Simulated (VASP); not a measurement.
# LiBi (P4/mmm) in VASP: electric field gradients with r2SCAN

Aim: the electric field gradients of LiBi with r2SCAN.

All numbers are computed with VASP 6.6.1; they aren't measurements. Logs are shortened: lines on timing, memory, paths and dates and some standing lists are left out, and cuts for length are marked.

## Step 1: The cell of the first run

Symmetry: P4/mmm, No. 123, tetragonal system. The conventional cell has a = 3.287 Å, b = 3.287 Å, c = 4.276 Å, α = 90.00°, β = 90.00°, γ = 90.00°. Li (site symmetry 4/mmm) is surrounded by 8 Bi at 3.16 Å and 4 Li at 3.29 Å. Around Bi (site symmetry 4/mmm) lie 8 Li at 3.16 Å and 4 Bi at 3.29 Å.

The cell comes from a database or a generator and needn't be the stable form of this composition.

## Step 2: Electric field gradients, r2SCAN (volume scaled by 0.97, PAW files)

Contents of POSCAR:

```
LiBi
1.0
    3.2870464232      0.0000000000      0.0000000000
    0.0000000000      3.2870464232      0.0000000000
    0.0000000000      0.0000000000      4.2761509527
Li Bi
1 1
Direct
    0.5000000000      0.5000000000      0.5000000000
    0.0000000000      0.0000000000      0.0000000000
```

Contents of INCAR.step1:

```
SYSTEM = LiBi
ALGO = Normal
EDIFF = 1E-4
ENCUT = 520
GGA = PE
ISMEAR = -1
LASPH = .True.
LCHARG = .False.
LREAL = .False.
LWAVE = .True.
NBANDS = 16
NELM = 100
PREC = Accurate
SIGMA = 0.03
```

Contents of INCAR.step2:

```
SYSTEM = LiBi
ALGO = Normal
EDIFF = 1E-8
ENCUT = 520
ISIF = 2
ISMEAR = -1
ISTART = 1
LASPH = .True.
LCHARG = .False.
LEFG = .True.
LMIXTAU = .True.
LREAL = .False.
LWAVE = .False.
METAGGA = R2SCAN
NBANDS = 16
NELM = 100
PREC = Accurate
SIGMA = 0.03
```

Contents of KPOINTS:

```
k-points
0
Gamma
  10 10 8
  0 0 0
```

Potentials or basis: VASP PAW PBE potentials, release 64 (Li_sv, Bi_d).

Run with:

```sh
> cat potpaw_PBE.64/Li_sv/POTCAR potpaw_PBE.64/Bi_d/POTCAR > POTCAR
> cp INCAR.step1 INCAR
> mpirun -np 1 vasp_std > vasp.out
> cp INCAR.step2 INCAR
> mpirun -np 1 vasp_std > vasp.out
```

OUTCAR:

```text
SYSTEM = LiBi
   EDIFF = 1E-8
   ENCUT = 520
   ISIF = 2
   ISMEAR = -1
   ISTART = 1
   LASPH = .True.
   LREAL = .False.
   METAGGA = R2SCAN
   NELM = 100
   PREC = Accurate

 ion  position               nearest neighbor table
   1  0.500  0.500  0.500-   2 3.16   2 3.16   2 3.16   2 3.16   2 3.16   2 3.16   2 3.16   2 3.16

   2  0.000  0.000  0.000-   1 3.16   1 3.16   1 3.16   1 3.16   1 3.16   1 3.16   1 3.16   1 3.16

  LATTYP: Found a simple tetragonal cell.
 ALAT       =     3.2870464232
 C/A-ratio  =     1.3009098145

  Lattice vectors:

 A1 = (   3.2870464232,   0.0000000000,   0.0000000000)
 A2 = (   0.0000000000,   3.2870464232,   0.0000000000)
 A3 = (   0.0000000000,   0.0000000000,   4.2761509527)

Analysis of symmetry for initial positions (statically):
=====================================================================
 Subroutine PRICEL returns:
 Original cell was already a primitive cell.

 Routine SETGRP: Setting up the symmetry group for a
 simple tetragonal supercell.

 Subroutine GETGRP returns: Found 16 space group operations
 (whereof 16 operations were pure point group operations)
 out of a pool of 16 trial point group operations.

The static configuration has the point symmetry D_4h.

Analysis of symmetry for dynamics (positions and initial velocities):
=====================================================================
 Subroutine PRICEL returns:
 Original cell was already a primitive cell.

 Routine SETGRP: Setting up the symmetry group for a
 simple tetragonal supercell.

 Subroutine GETGRP returns: Found 16 space group operations
 (whereof 16 operations were pure point group operations)
 out of a pool of 16 trial point group operations.

The dynamic configuration has the point symmetry D_4h.

 Subroutine INISYM returns: Found 16 space group operations
 (whereof 16 operations are pure point group operations),
 and found     1 'primitive' translations

----------------------------------------------------------------------------------------

                                     Primitive cell

  volume of cell :      46.2024

[... 124 lines left out ...]

 number of electron      17.9999997 magnetization

 Free energy of the ion-electron system (eV)
  ---------------------------------------------------
  ext. energy  EPLUGINS =         0.00000000
  ---------------------------------------------------
  free energy    TOTEN  =       -61.71124485 eV

  energy without entropy =      -61.70944735  energy(sigma->0) =      -61.71034610

 E-fermi :   5.7401     XC(G=0): -10.0614

 val. band max:        5.7172466675   @ k =   0.2000   0.1000   0.5000
 cond. band min:       5.8117611394   @ k =   0.2000   0.2000   0.2500
 fundamental gap:      0.0945144719
 Fermi energy:         5.7400846613

 k-point     1 :       0.0000    0.0000    0.0000
  band No.  band energies     occupation
      1     -42.8677      2.00000
      2     -17.6525      2.00000
      3     -17.4323      2.00000
      4     -17.3371      2.00000
      5     -17.3173      2.00000
      6     -17.3173      2.00000
[... 433 lines left out ...]
      3     -17.3889      2.00000
      4     -17.3670      2.00000
      5     -17.3539      2.00000
      6     -17.3149      2.00000
[... 8 lines left out ...]
     15      17.4896      0.00000
     16      18.1625      0.00000

 [... further k-points ...]

------------------------ aborting loop because EDIFF is reached ----------------------------------------

  FORCE on cell =-STRESS in cart. coord.  units (eV):
  Direction    XX          YY          ZZ          XY          YZ          ZX
  --------------------------------------------------------------------------------------
  -------------------------------------------------------------------------------------
  Total        0.5471605      0.5471605      0.1119374      0.0000000      0.0000000     -0.0000000
  in kB       18.9740751     18.9740751      3.8816906      0.0000000      0.0000000     -0.0000000
  external PRESSURE =      13.9432803 kB  Pullay stress =       0.0000000 kB

 VOLUME and BASIS-vectors are now :
 -----------------------------------------------------------------------------
  energy-cutoff  :      520.00
  volume of cell :       46.20
      direct lattice vectors                 reciprocal lattice vectors
     3.287046423  0.000000000  0.000000000     0.304224483  0.000000000  0.000000000
     0.000000000  3.287046423  0.000000000     0.000000000  0.304224483  0.000000000
     0.000000000  0.000000000  4.276150953     0.000000000  0.000000000  0.233855168

 POSITION                                       TOTAL-FORCE (eV/Angst)
 -----------------------------------------------------------------------------------
      1.64352      1.64352      2.13808         0.000000      0.000000      0.000000
      0.00000      0.00000      0.00000         0.000000      0.000000      0.000000
 -----------------------------------------------------------------------------------
    total drift:                                0.000000      0.000000      0.000000

  FREE ENERGIE OF THE ION-ELECTRON SYSTEM (eV)
  ---------------------------------------------------
  free  energy   TOTEN  =       -61.7112448494 eV

  energy  without entropy=      -61.7094473540  energy(sigma->0) =      -61.71034610

 Electric field gradients (V/A^2)
---------------------------------------------------------------------
 ion       V_xx      V_yy      V_zz      V_xy      V_xz      V_yz
---------------------------------------------------------------------
   1      -0.042    -0.042     0.083     0.000     0.000    -0.000
   2     224.728   224.728  -449.455    -0.000    -0.000     0.000
---------------------------------------------------------------------

 Electric field gradients after diagonalization (V/A^2)
 (convention: |V_zz| > |V_xx| > |V_yy|)
----------------------------------------------------------------------
 ion       V_xx      V_yy      V_zz     asymmetry (V_yy - V_xx)/ V_zz
----------------------------------------------------------------------
   1      -0.042    -0.042     0.083       0.000
   2     224.728   224.728  -449.455       0.000
----------------------------------------------------------------------

           NMR quadrupolar parameters

 Cq : quadrupolar parameter    Cq=e*Q*V_zz/h
 eta: asymmetry parameters     (V_yy - V_xx)/ V_zz
 Q  : nuclear electric quadrupole moment in mb (millibarn)
----------------------------------------------------------------------
 ion       Cq(MHz)       eta       Q (mb)
----------------------------------------------------------------------
   1       0.000       0.000       1.000
   2      -1.087       0.000       1.000
----------------------------------------------------------------------
```

OUTCAR.step1:

```text
SYSTEM = LiBi
   EDIFF = 1E-4
   ENCUT = 520
   GGA = PE
   ISMEAR = -1
   LASPH = .True.
   LREAL = .False.
[... 678 lines left out ...]
      1.64352      1.64352      2.13808         0.000000      0.000000      0.000000
      0.00000      0.00000      0.00000         0.000000      0.000000      0.000000
 -----------------------------------------------------------------------------------
    total drift:                                0.000000      0.000000      0.000000

  FREE ENERGIE OF THE ION-ELECTRON SYSTEM (eV)
  ---------------------------------------------------
  free  energy   TOTEN  =        -6.5428919626 eV

  energy  without entropy=       -6.5408557208  energy(sigma->0) =       -6.54187384
```

OSZICAR.step1:

```text
N       E                     dE             d eps       ncg     rms          rms(c)
DAV:   1     0.137827461891E+03    0.13783E+03   -0.92398E+03  3368   0.127E+03
DAV:   2     0.390151802835E+01   -0.13393E+03   -0.13075E+03  3672   0.339E+02
DAV:   3    -0.614337048348E+01   -0.10045E+02   -0.99633E+01  5904   0.828E+01
DAV:   4    -0.655881756574E+01   -0.41545E+00   -0.41458E+00  4184   0.124E+01
DAV:   5    -0.657020605109E+01   -0.11388E-01   -0.11386E-01  5240   0.200E+00    0.105E+00
DAV:   6    -0.654894621123E+01    0.21260E-01   -0.25264E-02  4344   0.207E+00    0.563E-01
DAV:   7    -0.654314828590E+01    0.57979E-02   -0.13517E-02  5104   0.138E+00    0.130E-01
DAV:   8    -0.654288632330E+01    0.26196E-03   -0.12152E-03  4536   0.391E-01    0.189E-02
DAV:   9    -0.654289196263E+01   -0.56393E-05   -0.75086E-05  3336   0.809E-02
   1 F= -.65428920E+01 E0= -.65418738E+01  d E =-.203624E-02
```

Run time: 2.1 min. Hardware: 1 thread of Intel Xeon Platinum 8375C at 2.90GHz (Ice Lake), shared host; peak memory 0.2 GiB.

What came out:

* Free energy: -61.7112 eV
* Band gap on the k mesh: none (metal or under the smearing width)

Electric field gradients, principal values (V/Å²):
| atom | Vxx | Vyy | Vzz |
| --- | --- | --- | --- |
| 1 Li | -0.042 | -0.042 | 0.083 |
| 2 Bi | 224.728 | 224.728 | -449.455 |

Caveat: the cutoff is under 1.25 times the usual one of these potentials, so pressure, stress and relaxed cells hold a basis-set (Pulay) error; the PAW data sets were made with another functional, which shifts forces and pressure a little; spin-orbit coupling is left out, which moves the levels of the heavy elements.
